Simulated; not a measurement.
**Charge transition levels of the Mn on the Li site in LiF, term by term**

All numbers below come from DFT PBE, scalar-relativistic, plane waves, PAW. Run with 420 eV cutoff, 2×2×2 k-mesh, shifted by half a step, Gaussian smearing of 0.01 eV, collinear spin.

Host crystal, relaxed:

```
Li F
1.0
     0.00000    2.03409    2.03409
     2.03409    0.00000    2.03409
     2.03409    2.03409    0.00000
Li F
1 1
Direct
  0.00000 0.00000 0.00000
  0.50000 0.50000 0.50000
```

The Mn on the Li site was set at (0.000, 0.000, 0.000) of the host cell, in a supercell of 32 sites (269 Å³), relaxed at fixed cell in each charge q. The host's Kohn–Sham gap is 8.83 eV and its static dielectric constant 11.1 (mean). For each charge: the supercell's free energy over the neutral one with q electrons exchanged at the valence band top, F(q) − F(0) + qE_v; the image-charge term; and the term that aligns the potential far from the defect with the host's.

```tsv
q	F(q) − F(0) + qE_v (eV)	image charge (eV)	alignment (eV)
+1	-8.233	0.290	0.776
0	0.000	0.000	0.000
-1	8.538	0.290	-0.869
```

Add the terms and find the levels between neighbouring charges, ε(q/q′) = [A(q′) − A(q)]/(q − q′), with and without the two corrections.

A(q): -7.167 eV for +1, 0.000 eV for 0, 7.959 eV for -1.
```
 level corrected (eV over E_v) uncorrected (eV)
(+1/0)                     7.17              8.23
(0/-1)                     7.96              8.54
```

As a check, a point charge in a simple cubic cell of this volume has q²αe²/(2εL) = 0.285 q² eV (e² = 14.40 eV Å, α = 2.837, L = 6.46 Å); the shape of the real cell can change it somewhat. The term grows as q², so it pushes donor levels down and acceptor levels up. The program doubts the alignment for q = +1, -1, so levels beside it are uncertain by about that term.

Which of these charges is lowest with the Fermi level at the valence band top, at mid-gap and at the conduction band bottom?

The line A(q) + qE_F that lies lowest gives the charge: +1 at E_F = 0.00 eV, +1 at E_F = 4.41 eV, -1 at E_F = 8.83 eV. In charge 0, -1 the cell has partly filled levels, from a carrier spread over the host's bands, a defect level that the small cell broadens into a band, or a degenerate defect level that the symmetric start can't split, so the levels beside it are doubtful. Charges beyond those computed could lie lower near the band edges.

The neutral defect forms at 6.54 eV with atoms taken from and returned to the elements. What are the formation energies at those three Fermi levels, and what share of sites would hold the defect at 1200 K with E_F at mid-gap, if the host still stood at that temperature?

E_f = E_f(0) + A(q) + qE_F = -0.63, 3.78, 5.67 eV. In the dilute limit the share is exp(−E_f/k_BT) = exp(−3.783/0.1034) = 1.3×10⁻¹⁶, leaving out degeneracy and vibrational entropy. A negative value marks a Fermi level that can't be reached at these chemical potentials: the defect would form first and pull it back. Both elements stand at their elemental potentials, a limit that the host or competing compounds often put out of reach. The small cell and the narrow Kohn–Sham gap leave errors of tenths of an eV or more, which change the share by orders of magnitude.

Cost: 4 runs of about 1.2 core-minutes in all, on AMD EPYC 9R45 (Zen 5) (shared hosts).